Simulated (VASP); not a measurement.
# HfTe2 in VASP: a series of runs

The runs below take HfTe2 through single point, with PBE+D3(BJ).

All numbers are computed with VASP 6.6.1; they aren't measurements. Logs are shortened: lines on timing, memory, paths and dates and some standing lists are left out, and cuts for length are marked.

### 1 The cell of the first run

The cell holds a slab with vacuum, 3 atoms: a = 3.695 Å, b = 3.695 Å, c = 33.167 Å, α = 90.00°, β = 90.00°, γ = 120.00°.

### 2 Single point, PBE+D3(BJ)

INCAR

```
PREC     = Accurate       # precision mode
ENCUT    = 400            # plane-wave cutoff, eV
EDIFF    = 1E-6           # SCF threshold, eV
ISMEAR   = 0              # smearing method
SIGMA    = 0.1            # smearing width, eV
LREAL    = False          # projectors in reciprocal space
LASPH    = True           # aspherical terms in the spheres
NELM     = 120            # most SCF steps
ALGO     = Normal         # electronic algorithm
ISIF     = 2              # what is computed and relaxed
LWAVE    = False          # write WAVECAR
LCHARG   = False          # write CHGCAR
LDIPOL   = True         
IDIPOL   = 3            
DIPOL    = 0.5 0.5 0.500
GGA      = PE             # functional
IVDW     = 12             # dispersion correction
NBANDS   = 18             # bands
GGA_COMPAT= False        
NELMDL   = -8
```

KPOINTS

```
regular mesh
0
Gamma
  12 12 1
```

POSCAR

```
HfTe2
1.0
    3.6950000000      0.0000000000      0.0000000000
   -1.8475000000      3.1999638670      0.0000000000
    0.0000000000      0.0000000000     33.1672842020
Te Hf
2 1
Direct
    0.6666666667      0.3333333333      0.4496039534
    0.3333333333      0.6666666667      0.5503960466
    0.0000000000      0.0000000000      0.5000000000
```

Potentials or basis: VASP PAW PBE potentials, release 64 (Te, Hf_pv).

On the command line:

```console
$ cat potpaw_PBE.64/Te/POTCAR potpaw_PBE.64/Hf_pv/POTCAR > POTCAR
$ mpirun -np 1 vasp_std > vasp.out
```

OUTCAR:

```text
PREC = Accurate
   ENCUT = 400
   EDIFF = 1E-6
   ISMEAR = 0
   LREAL = False
   LASPH = True
   NELM = 120
   ISIF = 2
   GGA = PE
   IVDW = 12
   NELMDL = -8
 IVDW          = 12

 ion  position               nearest neighbor table
   1  0.667  0.333  0.450-   3 2.71   3 2.71   3 2.71
   2  0.333  0.667  0.550-   3 2.71   3 2.71   3 2.71
   3  0.000  0.000  0.500-   1 2.71   2 2.71   1 2.71   2 2.71   1 2.71   2 2.71

  LATTYP: Found a hexagonal cell.
 ALAT       =     3.6950000000
 C/A-ratio  =     8.9762609478

  Lattice vectors:

 A1 = (   3.6950000000,   0.0000000000,   0.0000000000)
 A2 = (  -1.8475000000,   3.1999638670,   0.0000000000)
 A3 = (   0.0000000000,   0.0000000000,  33.1672842020)

Analysis of symmetry for initial positions (statically):
=====================================================================
 Subroutine PRICEL returns:
 Original cell was already a primitive cell.

 Routine SETGRP: Setting up the symmetry group for a
 hexagonal supercell.

 Subroutine GETGRP returns: Found 12 space group operations
 (whereof 12 operations were pure point group operations)
 out of a pool of 24 trial point group operations.

The static configuration has the point symmetry D_3d.

Analysis of symmetry for dynamics (positions and initial velocities):
=====================================================================
 Subroutine PRICEL returns:
 Original cell was already a primitive cell.

 Routine SETGRP: Setting up the symmetry group for a
 hexagonal supercell.

 Subroutine GETGRP returns: Found 12 space group operations
 (whereof 12 operations were pure point group operations)
 out of a pool of 24 trial point group operations.

The dynamic configuration has the point symmetry D_3d.

 Subroutine INISYM returns: Found 12 space group operations
 (whereof 12 operations are pure point group operations),
 and found     1 'primitive' translations

----------------------------------------------------------------------------------------

                                     Primitive cell

  volume of cell :     392.1655

  direct lattice vectors                    reciprocal lattice vectors
     3.695000000  0.000000000  0.000000000     0.270635995  0.156251764  0.000000000
    -1.847500000  3.199963867  0.000000000     0.000000000  0.312503529  0.000000000
     0.000000000  0.000000000 33.167284202     0.000000000  0.000000000  0.030150192

  length of vectors
     3.695000000  3.695000000 33.167284202     0.312503529  0.312503529  0.030150192

  position of ions in fractional coordinates (direct lattice)
[... 81 lines left out ...]
   ISIF   =      2    stress and relaxation
   ISYM   =      2    0-nonsym 1-usesym 2-fastsym
   POTIM  = 0.5000    time-step for ionic-motion
   TEBEG  =    0.0;   TEEND  =   0.0 temperature during run
   PSTRESS=    0.0 pullay stress
   NELECT =      22.0000    total number of electrons
   NUPDOWN=      -1.0000    fix difference up-down
   EMIN   =  10.00;   EMAX   =-10.00  energy-range for DOS
   EFERMI =   0.00;   METHOD = LEGACY
   ISMEAR =     0;   SIGMA  =   0.10  broadening in eV -4-tet -1-fermi 0-gaus
   EFERMI_NEDOS =   21; number of points for ismear=-14 and -15
   IALGO  =     38    algorithm
   IMIX   =      4    mixing-type and parameters
     AMIX     =   0.40;   BMIX     =  1.00
     AMIX_MAG =   1.60;   BMIX_MAG =  1.00
  volume/ion in A,a.u.               =     130.72       882.15
  Fermi-wavevector in a.u.,A,eV,Ry     =   0.626699  1.184290  5.343716  0.392752
  Thomas-Fermi vector in A             =   1.688043
   LORBIT       =      0    0 simple, 1 ext, 2 COOP (PROOUT), +10 PAW based schemes
   GGA     = PE    functional components
   LHFCALC =     F    Hartree Fock is set to
   AEXX    =    0.0000 exact exchange contribution
   IVDW    =    12    specifies the selected vdW correction
   LEPSILON=     F    determine dielectric tensor
   LRPA    =     F    only Hartree local field effects (RPA)
 non-spin polarized calculation
 Gauss-broadening in eV      SIGMA  =   0.10
  energy-cutoff  :      400.00
  volume of cell :      392.17
 maximum number of plane-waves:      7212
   NGX = 13   NGY = 13   NGZ =109

 number of electron      22.0000006 magnetization

 dipolmoment           0.000000      0.000000     -0.000000 electrons x Angstroem

 Free energy of the ion-electron system (eV)
  ---------------------------------------------------
  ext. energy  EPLUGINS =         0.00000000
  ---------------------------------------------------
  free energy    TOTEN  =       -17.83235892 eV

  energy without entropy =      -17.82795221  energy(sigma->0) =      -17.83015557

 E-fermi :  -2.3830     XC(G=0):  -2.3804

 val. band max:       -2.4349312400   @ k =   0.4167  -0.0000   0.0000
 cond. band min:      -2.3147656328   @ k =   0.3333  -0.0000   0.0000
 fundamental gap:      0.1201656072
 Fermi energy:        -2.3830120406

 k-point     1 :       0.0000    0.0000    0.0000
  band No.  band energies     occupation
      1     -33.2684      2.00000
      2     -33.1873      2.00000
      3     -33.1873      2.00000
      4     -15.2304      2.00000
      5     -13.7664      2.00000
      6      -7.4692      2.00000
[... 376 lines left out ...]
      5     -12.9926      2.00000
      6      -7.0777      2.00000
[... 10 lines left out ...]
     17       3.1226      0.00000
     18       4.9096      0.00000

------------------------ aborting loop because EDIFF is reached ----------------------------------------

 vacuum level on the upper side and lower side of the slab       (xc-potential included)        -0.103        -0.103

 Edisp (eV)   -1.04940

 E8    (eV) :    -0.5350

  FORCE on cell =-STRESS in cart. coord.  units (eV):
  Direction    XX          YY          ZZ          XY          YZ          ZX
  --------------------------------------------------------------------------------------
  -------------------------------------------------------------------------------------
  Total       7.66606     7.66606     8.75401     0.00000     0.00000    -0.00000
  in kB      31.31939    31.31939    35.76417     0.00000     0.00000    -0.00000
  external pressure =       32.80 kB  Pullay stress =        0.00 kB

 VOLUME and BASIS-vectors are now :
 -----------------------------------------------------------------------------
  energy-cutoff  :      400.00
  volume of cell :      392.17
      direct lattice vectors                 reciprocal lattice vectors
     3.695000000  0.000000000  0.000000000     0.270635995  0.156251764  0.000000000
    -1.847500000  3.199963867  0.000000000     0.000000000  0.312503529  0.000000000
     0.000000000  0.000000000 33.167284202     0.000000000  0.000000000  0.030150192

 POSITION                                       TOTAL-FORCE (eV/Angst)
 -----------------------------------------------------------------------------------
      1.84750      1.06665     14.91214         0.000000      0.000000     -2.625803
     -0.00000      2.13331     18.25514        -0.000000      0.000000      2.625803
      0.00000      0.00000     16.58364         0.000000      0.000000      0.000000
 -----------------------------------------------------------------------------------
    total drift:                                0.000000     -0.000000      0.000000

  FREE ENERGIE OF THE ION-ELECTRON SYSTEM (eV)
  ---------------------------------------------------
  free  energy   TOTEN  =       -18.8817620073 eV

  energy  without entropy=      -18.8773552989  energy(sigma->0) =      -18.87955865

 vacuum level on the upper side and lower side of the slab         2.249         2.249
```

stdout:

```text
POSCAR found type information on POSCAR TeHf
 POSCAR found :  2 types and       3 ions
 scaLAPACK will be used
 LDA part: xc-table for (Slater+PW92), standard interpolation
 POSCAR, INCAR and KPOINTS ok, starting setup
 FFT: planning ... GRIDC
 FFT: planning ... GRID_SOFT
 FFT: planning ... GRID
 WAVECAR not read
 entering main loop
```

It took 2 min on 1 thread of Intel Xeon (Emerald Rapids), shared host; peak memory 0.37 GiB.

What came out:

```
Free energy                : -18.8818 eV
Largest force              : 2.626 eV/Å
Band gap on the k mesh     : zero (bands 11 and 12 overlap by 1.09 eV)
Dispersion energy per atom : -0.350 eV
```

Forces in eV/Å, atoms in the order of the input:
```
Te   0.000  0.000 -2.626
Te   0.000  0.000  2.626
Hf   0.000  0.000  0.000
```

Levels at points of the mesh, in eV from the Fermi level:
| k point | band 8 | band 9 | band 10 | band 11 | band 12 | band 13 | band 14 | band 15 |
| --- | --- | --- | --- | --- | --- | --- | --- | --- |
| (0.00, 0.00, 0.00) | -2.20 | -1.58 | 1.01 | 1.01 | 1.08 | 1.09 | 1.09 | 4.19 |
| (0.50, 0.00, 0.00) | -2.96 | -2.39 | -1.85 | -0.79 | -0.09 | 3.18 | 3.42 | 3.97 |

Caveat: spin-orbit coupling is left out, which moves the levels of the heavy elements.

### 3 Single point, PBE+D3(BJ)

INCAR

```
SYSTEM = HfTe2
  PREC = Accurate
  ENCUT = 400
  EDIFF = 1E-6
  ISMEAR = 0
  SIGMA = 0.1
  LREAL = .False.
  LASPH = .True.
  NELM = 120
  ALGO = Normal
  ISIF = 2
  LWAVE = .False.
  LCHARG = .True.
  LDIPOL = .True.
  IDIPOL = 3
  DIPOL = 0.5 0.5 0.500
  GGA = PE
  IVDW = 12
  LELF = .True.
  LVHAR = .True.
  LVACPOTAV = .True.
  NBANDS = 18
  GGA_COMPAT = .False.
  NELMDL = -8
```

KPOINTS

```
Automatic mesh
0
Gamma
  12 12 1
  0 0 0
```

POSCAR

```
HfTe2
1.0
    3.6950000000      0.0000000000      0.0000000000
   -1.8475000000      3.1999638670      0.0000000000
    0.0000000000      0.0000000000     33.1672842020
Te Hf
2 1
Direct
    0.6666666667      0.3333333333      0.4458351794
    0.3333333333      0.6666666667      0.5541648206
    0.0000000000      0.0000000000      0.5000000000
```

Potentials or basis: VASP PAW PBE potentials, release 64 (Te, Hf_pv).

On the command line:

```console
$ cat potpaw_PBE.64/Te/POTCAR potpaw_PBE.64/Hf_pv/POTCAR > POTCAR
$ mpirun -np 1 vasp_std > vasp.out
```

OUTCAR:

```text
SYSTEM = HfTe2
   PREC = Accurate
   ENCUT = 400
   EDIFF = 1E-6
   ISMEAR = 0
   LREAL = .False.
   LASPH = .True.
   NELM = 120
   ISIF = 2
   GGA = PE
   IVDW = 12
   NELMDL = -8
 IVDW          = 12

 ion  position               nearest neighbor table
   1  0.667  0.333  0.446-   3 2.79   3 2.79   3 2.79
   2  0.333  0.667  0.554-   3 2.79   3 2.79   3 2.79
   3  0.000  0.000  0.500-   1 2.79   2 2.79   1 2.79   2 2.79   1 2.79   2 2.79

  LATTYP: Found a hexagonal cell.
 ALAT       =     3.6950000000
 C/A-ratio  =     8.9762609478

  Lattice vectors:

 A1 = (   3.6950000000,   0.0000000000,   0.0000000000)
 A2 = (  -1.8475000000,   3.1999638670,   0.0000000000)
 A3 = (   0.0000000000,   0.0000000000,  33.1672842020)

Analysis of symmetry for initial positions (statically):
=====================================================================
 Subroutine PRICEL returns:
 Original cell was already a primitive cell.

 Routine SETGRP: Setting up the symmetry group for a
 hexagonal supercell.

 Subroutine GETGRP returns: Found 12 space group operations
 (whereof 12 operations were pure point group operations)
 out of a pool of 24 trial point group operations.

The static configuration has the point symmetry D_3d.

Analysis of symmetry for dynamics (positions and initial velocities):
=====================================================================
 Subroutine PRICEL returns:
 Original cell was already a primitive cell.

 Routine SETGRP: Setting up the symmetry group for a
 hexagonal supercell.

 Subroutine GETGRP returns: Found 12 space group operations
 (whereof 12 operations were pure point group operations)
 out of a pool of 24 trial point group operations.

The dynamic configuration has the point symmetry D_3d.

 Subroutine INISYM returns: Found 12 space group operations
 (whereof 12 operations are pure point group operations),
 and found     1 'primitive' translations

[... 116 lines left out ...]
   LHFCALC =     F    Hartree Fock is set to
   AEXX    =    0.0000 exact exchange contribution
   IVDW    =    12    specifies the selected vdW correction
   LEPSILON=     F    determine dielectric tensor
   LRPA    =     F    only Hartree local field effects (RPA)
 non-spin polarized calculation
 Gauss-broadening in eV      SIGMA  =   0.10
  energy-cutoff  :      400.00
  volume of cell :      392.17
 maximum number of plane-waves:      7212
   NGX = 13   NGY = 13   NGZ =109

 dipolmoment           0.000000      0.000000      0.000000 electrons x Angstroem

 number of electron      22.0000005 magnetization

 dipolmoment           0.000000      0.000000     -0.000000 electrons x Angstroem

 Free energy of the ion-electron system (eV)
  ---------------------------------------------------
  ext. energy  EPLUGINS =         0.00000000
  ---------------------------------------------------
  free energy    TOTEN  =       -18.30858661 eV

  energy without entropy =      -18.30241230  energy(sigma->0) =      -18.30549945

 E-fermi :  -2.3230     XC(G=0):  -2.4241

 val. band max:       -2.4155482666   @ k =   0.1667   0.0000   0.0000
 cond. band min:      -2.3215670727   @ k =   0.0833  -0.0000   0.0000
 fundamental gap:      0.0939811939
 Fermi energy:        -2.3229772836

 k-point     1 :       0.0000    0.0000    0.0000
  band No.  band energies     occupation
      1     -33.2915      2.00000
      2     -33.2353      2.00000
      3     -33.2353      2.00000
      4     -14.8760      2.00000
      5     -13.7532      2.00000
      6      -7.3543      2.00000
[... 376 lines left out ...]
      5     -12.7642      2.00000
      6      -6.8187      2.00000
[... 10 lines left out ...]
     17       2.6479      0.00000
     18       4.7731      0.00000

------------------------ aborting loop because EDIFF is reached ----------------------------------------

 vacuum level on the upper side and lower side of the slab       (xc-potential included)        -0.107        -0.107

 Edisp (eV)   -1.02120

 E8    (eV) :    -0.5200

  FORCE on cell =-STRESS in cart. coord.  units (eV):
  Direction    XX          YY          ZZ          XY          YZ          ZX
  --------------------------------------------------------------------------------------
  -------------------------------------------------------------------------------------
  Total       4.45452     4.45452     3.58544     0.00000     0.00000     0.00000
  in kB      18.19876    18.19876    14.64818     0.00000     0.00000     0.00000
  external pressure =       17.02 kB  Pullay stress =        0.00 kB

 VOLUME and BASIS-vectors are now :
 -----------------------------------------------------------------------------
  energy-cutoff  :      400.00
  volume of cell :      392.17
      direct lattice vectors                 reciprocal lattice vectors
     3.695000000  0.000000000  0.000000000     0.270635995  0.156251764  0.000000000
    -1.847500000  3.199963867  0.000000000     0.000000000  0.312503529  0.000000000
     0.000000000  0.000000000 33.167284202     0.000000000  0.000000000  0.030150192

 POSITION                                       TOTAL-FORCE (eV/Angst)
 -----------------------------------------------------------------------------------
      1.84750      1.06665     14.78714        -0.000000      0.000000     -1.003725
     -0.00000      2.13331     18.38014         0.000000      0.000000      1.003725
      0.00000      0.00000     16.58364         0.000000      0.000000     -0.000000
 -----------------------------------------------------------------------------------
    total drift:                               -0.000000      0.000000      0.000000

  FREE ENERGIE OF THE ION-ELECTRON SYSTEM (eV)
  ---------------------------------------------------
  free  energy   TOTEN  =       -19.3297835223 eV

  energy  without entropy=      -19.3236092140  energy(sigma->0) =      -19.32669637

 vacuum level on the upper side and lower side of the slab         2.295         2.295
```

OSZICAR:

```text
N       E                     dE             d eps       ncg     rms          rms(c)
DAV:   1     0.908215129147E+02    0.90822E+02   -0.78917E+03   860   0.690E+02
DAV:   2    -0.101768042743E+02   -0.10100E+03   -0.97595E+02   932   0.137E+02
DAV:   3    -0.187437443756E+02   -0.85669E+01   -0.84724E+01   958   0.408E+01
[... 18 lines left out ...]
DAV:  22    -0.183085688014E+02   -0.14238E-04   -0.17026E-07   772   0.128E-03    0.237E-03
DAV:  23    -0.183085832739E+02   -0.14473E-04   -0.44586E-07   708   0.170E-03    0.148E-03
DAV:  24    -0.183085844638E+02   -0.11899E-05   -0.16052E-08   748   0.499E-04    0.133E-03
DAV:  25    -0.183085863024E+02   -0.18387E-05   -0.46648E-08   652   0.541E-04    0.495E-04
DAV:  26    -0.183085866064E+02   -0.30399E-06   -0.52873E-09   678   0.195E-04
   1 F= -.19329784E+02 E0= -.19326696E+02  d E =-.617431E-02
```

Wall time 2.6 min (1 thread of Intel Xeon (Emerald Rapids), shared host); peak memory 0.37 GiB.

What came out:

- Free energy: -19.3298 eV
- Largest force: 1.004 eV/Å
- Band gap on the k mesh: zero (bands 11 and 12 overlap by 1.31 eV)
- Dispersion energy per atom: -0.340 eV
- Work function of the upper face: 4.62 eV
- Work function of the lower face: 4.62 eV

Forces in eV/Å, atoms in the order of the input:
```
Te   0.000  0.000 -1.004
Te   0.000  0.000  1.004
Hf   0.000  0.000  0.000
```

Caveat: spin-orbit coupling is left out, which moves the levels of the heavy elements.

The gap in the log of VASP goes by the Fermi energy; the results here count the filled bands.